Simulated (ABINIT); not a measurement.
The system is SiC (Moissanite 3C).

```
Si C
1.0
     0.00000    2.17900    2.17900
     2.17900    0.00000    2.17900
     2.17900    2.17900    0.00000
Si C
1 1
Direct
  0.00000 0.00000 0.00000
  0.75000 0.75000 0.75000
```

Base run:

* Program: ABINIT 10.8.3 (patched build)
* Functional: PBE0
* Potentials or basis: SG15 NC PBE v1.2
* Cutoff: 816 eV
* k mesh: 6 × 6 × 6
* Occupations: fermi-dirac, width 0.05 eV
* Spin: no spin polarisation

Its results: band gap on the k mesh 3.13 eV, indirect (least direct gap 6.59 eV).

Task: After a change of settings the same cell gave: band gap on the k mesh 1.72 eV, indirect (least direct gap 4.94 eV). Which change was it?
A. share of exact exchange from 0.25 to 0.5
B. share of exact exchange from 0.25 to 0.15
C. share of exact exchange from 0.25 to 0.05
D. share of exact exchange from 0.25 to 0.35

Result: C.

Caveats: exact exchange is summed on a coarse mesh, which widens gaps by tenths of an eV.

Cost: 5 timed runs behind this (PBE0 single point; inputs of 2 atoms) took 71 s to 5 min of wall time each (median 92 s), on 4 MPI ranks of Arm Neoverse V2. Launch command: `mpirun --bind-to none -np 4 abinit run.abi > log 2>&1`. The hosts were shared, so the times are rough.
